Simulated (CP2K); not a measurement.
The system is LaSb.

```
CELL_PARAMETERS angstrom
4.58912 0.00000 0.00000
2.29456 3.97430 0.00000
2.29456 1.32477 3.74700
ATOMIC_POSITIONS crystal
La 0.00000 0.00000 0.00000
Sb 0.50000 0.50000 0.50000
```

Base run:

* Program: CP2K 2026.2
* Functional: PBEsol
* Potentials or basis: GTH_POTENTIALS La GTH-PBE-q11, Sb GTH-PBE-q5; DZVP-MOLOPT-SR-GTH basis
* Density cutoff: 6123 eV
* k mesh: 7 × 7 × 7
* Occupations: fermi-dirac, width 0.05 eV
* Spin: no spin polarisation

Its results: band gap on the k mesh none (metal or under the smearing width); pressure 0.2 GPa.

Task: The run is repeated on the same cell with these changes: functional from PBEsol to r2SCAN; density cutoff from 6123 eV to 9184 eV; cutoff of the grids from 450 Ry to 675 Ry. What comes out?

Result: Band gap on the k mesh none (metal or under the smearing width); pressure 2.7 GPa.

Caveats: the potentials were made for another functional, which shifts forces and pressure; spin-orbit coupling is left out, which moves the levels of the heavy elements; the basis of atomic orbitals isn't converged, which shifts pressures, moduli and gaps.

Wall time of the runs with 2 atoms in the input: PBEsol band structure, 51 s; r2SCAN band structure, 3.1 min. They ran on one thread of Arm Neoverse V2. Launch command: `OMP_NUM_THREADS=1 cp2k.psmp -i lasb_bands.inp -o lasb_bands.out`. The times give a sense of scale, and aren't a controlled comparison. The hosts were shared, so the times are rough.
